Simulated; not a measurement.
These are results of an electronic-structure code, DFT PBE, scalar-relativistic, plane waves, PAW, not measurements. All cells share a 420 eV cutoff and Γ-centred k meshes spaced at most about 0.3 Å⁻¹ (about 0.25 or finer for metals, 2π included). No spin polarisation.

These are static total energies at zero pressure.

Two forms of TlGaTe2 were relaxed alike.

A. Space group I4/mcm (No. 140), tetragonal, a = 8.642 Å, c = 6.935 Å. Tl has 2 Tl at 3.47 Å, 8 Te at 3.65 Å and 4 Ga at 4.32 Å; Ga has 4 Te at 2.69 Å, 2 Ga at 3.47 Å and 4 Tl at 4.32 Å; Te is surrounded by 2 Ga at 2.69 Å and 4 Tl at 3.65 Å.

B. Space group P-3m1 (No. 164), trigonal, a = 4.236 Å, c = 7.797 Å. Tl is surrounded by 6 Te at 3.37 Å, 2 Ga at 3.90 Å and 6 Tl at 4.24 Å; Ga has 6 Te at 2.91 Å and 2 Tl at 3.90 Å; Te has 3 Ga at 2.91 Å and 3 Tl at 3.37 Å.

Question: Which is lower in energy, and by how much?

Answer: A is lower, by 144 meV/atom. A has space group I4/mcm (No. 140), 32.4 Å³/atom and a gap of 0.53 eV on its mesh; B has space group P-3m1 (No. 164), 30.3 Å³/atom and no gap. Counting Te atoms around Ga and Tl (those within 1.25 times the shortest such distance or 1.15 times the sum of covalent radii; the shortest distance is added where it is long for a bond), A has Tl 8 from 3.7 Å, Ga 4 and B has Tl 6 from 3.4 Å, Ga 6. The lower one is the more open, so pressure narrows the difference. Origin: A, reached from a Materials Project cell; B, invented.

Spin–orbit coupling, which can matter for Te and Tl, is left out. Kohn–Sham gaps at this level usually fall short of measured ones. The missing spin–orbit coupling can work the other way here. Cells relaxed within their symmetry can be saddle points.
